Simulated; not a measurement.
## CrSe: computed properties

Computed with DFT r2SCAN, scalar-relativistic, plane waves, PAW.

Plane waves to 500 eV, a k mesh through Γ of 12×12×8 on the computed 4-atom cell and Gaussian smearing (0.10 eV); collinear spin from starting moments 4.08 4.08 -0.11 -0.11 μB.

The structure is relaxed at this level of theory with its symmetry kept. Whether it is the stable form of this composition wasn't checked.

```
Cr Se
1.0
     3.77942    0.00000    0.00000
    -1.88971    3.27308    0.00000
     0.00000    0.00000    6.22697
Cr Se
2 2
Direct
  0.00000 0.00000 0.00000
  0.00000 0.00000 0.50000
  0.33333 0.66667 0.25000
  0.66667 0.33333 0.75000
```

| Item | Value |
| --- | --- |
| Space group | P6_3/mmc (No. 194) |
| Volume per atom | 19.26 Å³ |
| Formation energy from the elements' standard states (uncorrected) | -0.685 eV/atom |
| Generalised Kohn–Sham band gap | none (metal) |
| Density of states at the Fermi level | 0.82 states/eV per cell |
| Löwdin character within 0.5 eV of the Fermi level | Cr 3d 61 %, Se 4p 29 % |
| Bader charges (e) | Cr (2 in the cell) 1.08, Se (2 in the cell) -1.08 |
| Total moment | 8.00 μB per cell |
| Site moments (μB; atoms counted from 1 over the whole cell) | Cr (atom 1) 3.71, Cr (atom 2) 3.71, Se (atom 3) -0.10, Se (atom 4) -0.10 |

The state reached may not be the lowest one. Moments started parallel, and an antiferromagnetic order may lie lower.

Only this magnetic start was tried.

Cost: 1 run of about 2.5 core-minutes, on Arm Neoverse V2 (shared hosts).